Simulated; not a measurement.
# Structures of HCl: which is lowest?

Plane-wave DFT with scalar-relativistic PAW potentials, cutoff 420 eV, Γ-centred meshes chosen by cell and gap, Gaussian smearing with energies taken to zero width. Every cell was relaxed (cell and atoms) in a run of its own, within the symmetry of its start. Functional: PBEsol.

Relaxed structures (starts from databases or built by putting these elements on another compound's sites):
A. I4/mmm, 2 atoms in the computed cell, a = 5.299 Å, c = 3.067 Å; sites (symmetry × multiplicity) H 4/mmm × 2, Cl 4/mmm × 2; start: database
B. Imm2, 2 atoms in the computed cell, a = 3.929 Å, b = 3.941 Å, c = 5.256 Å; sites (symmetry × multiplicity) H mm2 × 2, Cl mm2 × 2; start: database

Question: Rank them by energy. Could pressure change the order?

Answer:
| structure | group | E − E(lowest) (meV/atom) | V (Å³/atom) | gap on mesh (eV) |
| --- | --- | --- | --- | --- |
| B | Imm2 | 0.0 | 20.35 | 5.06 |
| A | I4/mmm | 231 | 21.53 | 2.88 |

B is lowest, 231 meV/atom under A. The lowest is also the densest of these, so pressure wouldn't bring one of the others in at first order. Other structures may lie lower than all of these, and vibrations aren't counted.

Each cell of HCl holds layers, chains or molecules, and where no dispersion correction was added their binding is poorly described.

Time and hardware: of two timed runs behind this (PBEsol cell relaxation; inputs of 2 atoms), the shorter needed 6.2 s of wall time and the longer 13 s, on one thread of Arm Neoverse V2 (where recorded). Launch command of the longer: `dft run input.yaml --threads 1 --pin off --max-ram 3072MiB --backend cpu --events-out ev --progress --plain --runs-dir out`. Some hosts were shared, and the program was a development build.
